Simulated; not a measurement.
Method: DFT PBE, scalar-relativistic, plane waves, PAW. All cells share a 420 eV cutoff and Γ-centred k meshes spaced at most 0.3 Å⁻¹ (0.19 for metals, 2π included).

All energies are static (0 K, no zero-point motion). Only the structures computed here compete, so a lower one can exist. The k mesh leaves about 4 meV/atom of noise in metals. No run is spin-polarised.

7 distinct structures were compared, and 2 of them are shown here.

**Question.** Order these relaxed structures of B2Ru by energy, lowest first, with the energy over the lowest of them.
A.

```xyz
6
Lattice="2.8752 0.0000 0.0000 0.0000 4.6540 0.0000 0.0000 0.0000 4.0515" Properties=species:S:1:pos:R:3 pbc="T T T"
B     0.0000    3.7431    1.4736
B     0.0000    0.9108    1.4736
B     1.4376    1.4162    2.5779
B     1.4376    3.2378    2.5779
Ru    0.0000    0.0000    3.4360
Ru    1.4376    2.3270    0.6156
```

B.

```xyz
3
Lattice="3.0195 0.0000 0.0000 -1.5097 2.6150 0.0000 0.0000 0.0000 3.2805" Properties=species:S:1:pos:R:3 pbc="T T T"
B     0.0000    1.7433    1.6402
B     1.5097    0.8717    1.6402
Ru    0.0000    0.0000    0.0000
```

**Answer.** A (0 meV/atom), B (438 meV/atom).

Time and hardware: 10 of the runs behind this (PBE cell relaxation; inputs of 2 to 12 atoms) needed 10 s to 2.3 min of wall time each (median 69 s), on 1 to 2 threads of Arm Neoverse V1 or Arm Neoverse V2 (where recorded). Some hosts were shared, and the program was a development build.
